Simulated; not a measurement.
The system is Fe.

```
Fe
1.0
     0.00000    1.94174    1.96511
     1.49844    0.00000    1.96511
     1.49844    1.94174    0.00000
Fe
1
Cartesian
  0.0000 0.0000 0.0000
```

Program: an electronic-structure code. Alike in all runs: potentials or basis built-in PAW; cell as given; k mesh 13 × 13 × 13; cutoff (eV) 420.

Q: Order these runs on this cell by their pressure, lowest first.
A. level PBEsol; spin collinear, ferromagnetic start; smearing fermi-dirac 0.05 eV
B. level LDA; spin collinear, ferromagnetic start; smearing gaussian 0.02 eV
C. level PBEsol+U; spin collinear, random start; U Fe d U = 6.2 eV; smearing methfessel-paxton 0.2 eV; hubbard projectors ortho-atomic (the default); double counting fll (the default)

A: B (-18.7 GPa), A (-10.4 GPa), C (45.5 GPa).

Caveats: the PAW data sets come from PBE, with cores solved anew for the run's functional, which leaves a small shift of forces and pressure; so large a pressure means that the cell lies far from this level's equilibrium, or that cutoff or potentials fall short (some runs); the magnetic or orbital state may not be the lowest (some runs); the pressure on the cell as given is tens of GPa (some runs); the U is typed as a test and isn't derived for this compound (some runs).

Not every run made on this cell is shown here.

Run times: 3 timed runs behind this took 9.8 s to 7.6 min of wall time each, on one thread of Intel Xeon at 2.3 GHz. Among them: LDA single point, 9.8 s; PBEsol single point, 19 s. Launch command: `dft run input.yaml --threads 1 --pin off --max-ram 3584MiB --backend cpu --events-out ev --progress --plain --runs-dir out`. Each time covers all that its run computed. The hosts were shared, and the program was a development build.
